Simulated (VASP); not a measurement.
The system is MnPt.

```xyz
2
Lattice="2.8300 0.0000 0.0000 0.0000 2.8300 0.0000 0.0000 0.0000 3.6600" Properties=species:S:1:pos:R:3 pbc="T T T"
Pt    1.4150    1.4150    1.8300
Mn    0.0000    0.0000    0.0000
```

```yaml
Program: VASP 6.6.1
Task: relaxation of cell and atoms
Functional: r2SCAN
Potentials_or_basis: VASP PAW PBE potentials, release 64 (Pt, Mn_pv)
Cutoff: 600 eV
k_mesh: 9 × 9 × 7
Occupations: methfessel-paxton, width 0.1 eV
Spin: collinear spin, ferromagnetic start
Starting_moments: "[0.0, 4.0] μB"
```

At the start: pressure 4.8 GPa; volume 14.66 Å³/atom.

Problem. How do energy, volume and symmetry change on relaxing?

Solution. Over 10 steps the energy falls by 35.7 meV/atom and the volume is 15.04 Å³/atom (+2.6 %); space group P4/mmm (No. 123, to 0.05 Å); moment 4.54 μB per cell.

Step by step:
```csv
step,energy change (eV),largest force (eV/Å),pressure (GPa),volume (Å³)
1,0.0000,0.0000,4.80,29.31
2,-0.0247,0.0000,-6.48,31.20
3,-0.0338,0.0000,-3.08,30.54
4,-0.0659,0.0000,-1.24,30.24
5,-0.0713,0.0000,-0.02,30.08
6,-0.0714,0.0000,0.35,30.02
7,-0.0715,0.0000,0.26,30.04
8,-0.0714,0.0000,0.18,30.05
9,-0.0714,0.0000,-0.24,30.12
10,-0.0715,0.0000,0.03,30.07
```

Final structure:
```yaml
crystal:
  lattice:
    - [2.96045, 0.00000, 0.00000]
    - [0.00000, 2.96045, 0.00000]
    - [0.00000, 0.00000, 3.43141]
  atoms:
    - { symbol: Pt, position: [0.50000, 0.50000, 0.50000] }
    - { symbol: Mn, position: [0.00000, 0.00000, 0.00000] }
```

Caveat: the PAW data sets were made with another functional, which shifts forces and pressure a little.

The r2SCAN cell relaxation behind this (2 atoms in its input) took 8.3 min of wall time on one MPI rank of Intel Xeon 6975P-C (Granite Rapids). Command: `mpirun -np 1 vasp_std > vasp.out`. The host was shared with other jobs.
